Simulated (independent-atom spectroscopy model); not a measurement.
## X-ray fluorescence of Ba₂LaNbO₆

Material: Ba₂LaNbO₆, density 6.412 g/cm³ (from a cell in the Crystallography Open Database). Calculated with the Sherman equation for a thick sample under monochromatic light: primary fluorescence only, ideal detector. Only a fixed set of main lines is modelled (Kα, Kβ; from Sc Lℓ, Lη, Lα, Lβ1-4,6,15, Lγ1-3; from Gd Mα and Mβ, which are rough), and Siegbahn partners within 80 eV are merged at their weighted mean. Lines under 1 keV or 0.3 % are left out.

Conditions: 59.54 keV photons, incidence 90°, take-off 30° from the surface.

```
energy (keV)  assignment  relative intensity  depth (μm)
       4.465    Ba Lα1,2                0.41         2.3
      16.521      Nb Kα2                 2.3          19
      16.615      Nb Kα1                 4.4          19
      18.617    Nb Kβ1,3                 1.5          25
      31.817      Ba Kα2                53.0          61
      32.194      Ba Kα1               100.0          62
      33.034      La Kα2                30.5          65
      33.442      La Kα1                57.4          67
      36.353    Ba Kβ1,3                36.9          78
      37.257      Ba Kβ2                 8.2          81
      37.720      La Kβ3                 3.4          39
      37.801      La Kβ1                 6.6          39
      38.728      La Kβ2                 2.3          41
```

The depth is the 1/e sampling depth of each line in this geometry.

Q: How do the shares of the listed intensity compare with the atomic fractions?

A: Ba: 64.7 % of the intensity, 20.0 % of the atoms; La: 32.6 % of the intensity, 10.0 % of the atoms; Nb: 2.6 % of the intensity, 10.0 % of the atoms. Excitation, fluorescence yield and absorption in the matrix differ from line to line. No peak is listed for O (not excited, outside the range or under the cut).
